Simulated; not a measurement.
# Se on a S site in WS2

Level of theory: DFT PBE+D3(BJ), scalar-relativistic, plane waves, PAW. Run with 420 eV cutoff, 2×2×2 k-mesh, Gaussian smearing of 0.01 eV, collinear spin in charge +1, -1 alone.

Host crystal, relaxed:

```
W S
1.0
     3.15409    0.00000    0.00000
    -1.57704    2.73152    0.00000
     0.00000    0.00000   12.14483
W S
2 4
Direct
  0.33333 0.66667 0.75000
  0.66667 0.33333 0.25000
  0.33333 0.66667 0.12034
  0.66667 0.33333 0.62034
  0.33333 0.66667 0.37966
  0.66667 0.33333 0.87966
```

Supercell of 42 atoms, rows in host cell vectors: 2 -1 0; -3 -2 0; 0 0 -1. Atoms relax at the host's cell, keeping the symmetry that the supercell leaves at the site. The cell is small, so energies carry finite-size errors of tenths of an eV. The host's Kohn–Sham gap is 0.88 eV. Atoms are taken from and returned to the elements' standard states. Charged cells are corrected for image charges with the computed static dielectric tensor (mean 11.7) and aligned with the host's potential at far atoms (alignment terms reach 0.30 eV; the program doubts the alignment in some charges, where it is up to 0.30 eV). No band-filling term is added, and the Fermi level counts from the host's valence band top.

Spin-orbit coupling is left out, which matters for the bands and energies of heavy elements. Starting moments were lost in some runs.

Defect: Se on a S site set at (0.333, 0.667, 0.120) of the host cell. Before relaxation its nearest neighbours are 3 W at 2.41 Å.

| charge | E_f at the valence band top (eV) | over the neutral state (eV) | moment (μB) | largest move (Å) | atoms near the site |
| --- | --- | --- | --- | --- | --- |
| +1 | 0.85 | 0.35 | 0.20 | 0.15 | 3 W at 2.53 Å |
| 0 | 0.49 | 0.00 | 0.00 | 0.14 | 3 W at 2.53 Å |
| -1 | 1.68 | 1.18 | 0.00 | 0.15 | 3 W at 2.54 Å |

Among the charges computed the stable one is 0 at the valence band top and stays so across the gap. In charge +1, -1 the extra carrier would gain by moving to a band edge of the host, so it isn't bound in the gap. In charge +1, -1 the cell has partly filled bands: a level of the defect may be part filled, the carrier may sit in the host's bands, or levels may cross between the k points, so transitions that involve it are doubtful. Fractional moments come from partly filled bands of the small cell.

Wall-clock times with 42 atoms in the input, where recorded: PBE+D3(BJ) single point, 20 s on 4 threads of Arm Neoverse V1; PBE+D3(BJ) relaxation (3 runs), 3.3 to 9.3 min each on 4 threads of Arm Neoverse N1. Launch command: `dft run input.yaml --threads 4 --pin off --max-ram 6144MiB --backend cpu --events-out ev --progress --plain --runs-dir out`. This isn't a like-for-like benchmark. The machines were shared with other jobs. The program was a development build.
